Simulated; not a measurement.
# Rb₂WS₄ — 87Rb nuclear quadrupole resonance

Cell: a structure deposited in the COD whose atoms were relaxed with PBE, the cell held.

Space group Pnma (No. 62); a = 9.6254, b = 7.0218, c = 12.3761 Å.

```
site  Wyckoff  site symmetry       x       y       z
 Rb1       4c            .m.  0.4593  0.2500  0.1656
 Rb5       4c            .m.  0.6592  0.2500  0.6083
   W       4c            .m.  0.2480  0.2500  0.5733
 S13       4c            .m.  0.2877  0.2500  0.3983
 S17       8d              1  0.3448  0.9967  0.6451
 S25       4c            .m.  0.0225  0.2500  0.6078
```

One atom of each set is listed.

Method: Kohn–Sham DFT, PBE, plane waves and PAW, scalar-relativistic, 420 eV cutoff, Γ-centred 3×4×3 k-points, Fermi–Dirac smearing 0.02 eV.

87Rb: I = 3/2, Q = 133.5 mb (year-2017 value). Static lattice, zero field.

Problem. At which frequencies do the 87Rb NQR lines lie?

Solution. For I = 3/2 there is one line, ν = (|C_Q|/2)(1 + η²/3)^½.

| site | atoms | V_zz (10²¹ V/m²) | C_Q (MHz) | η | line frequencies (MHz) |
| --- | --- | --- | --- | --- | --- |
| Rb1 | 4 | -2.57 | -8.30 | 0.20 | 4.18 |
| Rb5 | 4 | 0.61 | 1.97 | 0.98 | 1.13 |

Problem. And for 85Rb (I = 5/2, Q = 276.0 mb) on Rb1?

Solution. C_Q scales with Q to -17.2 MHz, with lines at 2.69, 5.11 MHz.

Without spin–orbit coupling (the program notes it for Rb) the gradients can shift by some per cent, and by up to a factor of two, as the program warns.

Time and hardware: the run behind this (28 atoms in its input) needed 90 s of wall time on 4 threads of Arm Neoverse V1. Command: `dft run input.yaml --threads 4 --pin off --max-ram 8192MiB --backend cpu --events-out ev --progress --plain --runs-dir out`. The host was shared, so the time is rough. The program was a development build.
